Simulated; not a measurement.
## BAs with yttrium replacing B: gradients before and after relaxing the atoms

Start: a supercell of BAs (zinc blende type, F-43m) built from a structure deposited in the COD, with all atoms left at the host's positions.

```
CELL_PARAMETERS angstrom
0.00000 7.16550 7.16550
7.16550 0.00000 7.16550
7.16550 7.16550 0.00000
ATOMIC_POSITIONS crystal
Y 0.00000 0.00000 0.00000
B 0.00000 0.00000 0.33333
B 0.00000 0.00000 0.66667
B 0.00000 0.33333 0.00000
B 0.00000 0.33333 0.33333
B 0.00000 0.33333 0.66667
B 0.00000 0.66667 0.00000
B 0.00000 0.66667 0.33333
B 0.00000 0.66667 0.66667
B 0.33333 0.00000 0.00000
B 0.33333 0.00000 0.33333
B 0.33333 0.00000 0.66667
B 0.33333 0.33333 0.00000
B 0.33333 0.33333 0.33333
B 0.33333 0.33333 0.66667
B 0.33333 0.66667 0.00000
B 0.33333 0.66667 0.33333
B 0.33333 0.66667 0.66667
B 0.66667 0.00000 0.00000
B 0.66667 0.00000 0.33333
B 0.66667 0.00000 0.66667
B 0.66667 0.33333 0.00000
B 0.66667 0.33333 0.33333
B 0.66667 0.33333 0.66667
B 0.66667 0.66667 0.00000
B 0.66667 0.66667 0.33333
B 0.66667 0.66667 0.66667
As 0.08333 0.08333 0.08333
As 0.08333 0.08333 0.41667
As 0.08333 0.08333 0.75000
As 0.08333 0.41667 0.08333
As 0.08333 0.41667 0.41667
As 0.08333 0.41667 0.75000
As 0.08333 0.75000 0.08333
As 0.08333 0.75000 0.41667
As 0.08333 0.75000 0.75000
As 0.41667 0.08333 0.08333
As 0.41667 0.08333 0.41667
As 0.41667 0.08333 0.75000
As 0.41667 0.41667 0.08333
As 0.41667 0.41667 0.41667
As 0.41667 0.41667 0.75000
As 0.41667 0.75000 0.08333
As 0.41667 0.75000 0.41667
As 0.41667 0.75000 0.75000
As 0.75000 0.08333 0.08333
As 0.75000 0.08333 0.41667
As 0.75000 0.08333 0.75000
As 0.75000 0.41667 0.08333
As 0.75000 0.41667 0.41667
As 0.75000 0.41667 0.75000
As 0.75000 0.75000 0.08333
As 0.75000 0.75000 0.41667
As 0.75000 0.75000 0.75000
```

Sites (sets of like atoms) are named by element and the number of their first atom in this list.

Level of theory: DFT, PBE, plane waves and PAW, scalar-relativistic, 420 eV cutoff, Γ-centred 2×2×2 k-points, Fermi–Dirac smearing 0.01 eV.

The largest force at the start is 14 eV/Å. Relaxing the ions at fixed cell moves them by 0.450 Å at most (atom 28, As) and 0.125 Å rms.

```json
{"site": "Y", "atom": "1", "moved (Å)": "0.000", "first shell before": "4 As at 2.07 Å", "first shell after": "4 As at 2.52 Å", "V_zz before (10²¹ V/m²)": "0.00", "η before": "–"}
{"site": "B2", "atom": "2", "moved (Å)": "0.053", "first shell before": "4 As at 2.07 Å", "first shell after": "4 As at 2.01–2.06 Å", "V_zz before (10²¹ V/m²)": "0.29", "η before": "0.11"}
{"site": "B5", "atom": "5", "moved (Å)": "0.005", "first shell before": "4 As at 2.07 Å", "first shell after": "4 As at 2.06–2.08 Å", "V_zz before (10²¹ V/m²)": "0.004", "η before": "0.00"}
{"site": "B15", "atom": "15", "moved (Å)": "0.003", "first shell before": "4 As at 2.07 Å", "first shell after": "4 As at 2.07 Å", "V_zz before (10²¹ V/m²)": "-0.013", "η before": "0.01"}
{"site": "As28", "atom": "28", "moved (Å)": "0.450", "first shell before": "1 Y at 2.07 Å, 3 B at 2.07 Å", "first shell after": "3 B at 2.01 Å", "V_zz before (10²¹ V/m²)": "-20.4", "η before": "0.00"}
{"site": "As29", "atom": "29", "moved (Å)": "0.025", "first shell before": "4 B at 2.07 Å", "first shell after": "4 B at 2.02–2.08 Å", "V_zz before (10²¹ V/m²)": "1.60", "η before": "0.45"}
{"site": "As33", "atom": "33", "moved (Å)": "0.004", "first shell before": "4 B at 2.07 Å", "first shell after": "4 B at 2.06–2.07 Å", "V_zz before (10²¹ V/m²)": "0.39", "η before": "0.70"}
{"site": "As41", "atom": "41", "moved (Å)": "0.000", "first shell before": "4 B at 2.07 Å", "first shell after": "4 B at 2.06–2.07 Å", "V_zz before (10²¹ V/m²)": "-0.33", "η before": "0.00"}
```

Q: How do the gradients change?

A: 

```
site  atom  V_zz after  η after  change of V_zz
   Y     1        0.00        –            0.00
  B2     2       -0.31     0.81               –
  B5     5      -0.050     0.00           -0.05
 B15    15      -0.027     0.04           -0.01
As28    28       -24.4     0.00           -4.04
As29    29        2.13     0.24               –
As33    33       -0.78     0.69               –
As41    41       -0.70     0.00           -0.37
```

The largest change of V_zz along a kept axis is on As28, from -20.4 to -24.4. In per cent, |V_zz| changes by +20 on As (all sites that start above 0.5, bar those whose gradient vanishes or changes sign or whose main axis turns by over 40°). On As29, As33, B2 the largest principal value lies along another axis in the second run, so the two V_zz can't be compared directly. Other sites with |V_zz| of 0.02 or less aren't listed.

The defect repeats with the cell of 54 atoms, so it feels its images: sites between two images don't show the values beside a lone defect, and zeros or small values of η there can come from the images' arrangement.
Before: Without spin–orbit coupling (the program notes it for Y) the gradients can shift by some per cent, and by up to a factor of two as the program warns. With a gap of 0.7 eV on this mesh, small gradients can still move by 0.1 × 10²¹ V/m² or more as the k-mesh gets denser. The cell keeps the host's lattice, and with the defect in it the PBE pressure is 12 GPa. The neighbours have not yet relaxed around the defect (largest force 14 eV/Å), so the values at and beside it are those of a strained start, not of the defect in a real crystal.
After: The relaxation keeps the site symmetry -43m of the start, so the impurity can't leave its site; a start off the site could end lower. With a gap of 0.9 eV on this mesh, small gradients can still move by 0.1 × 10²¹ V/m² or more as the k-mesh gets denser. The cell keeps the host's lattice, and with the defect in it the PBE pressure is 9 GPa.

Cost: of two timed runs behind this (inputs of 54 atoms), the shorter took 33 s of wall time and the longer 1.8 min, on 4 threads of Arm Neoverse V1. Launch command: `dft run input.yaml --threads 4 --pin off --max-ram 8192MiB --backend cpu --events-out ev --progress --plain --runs-dir out`. The machines were shared, and the program was a development build.
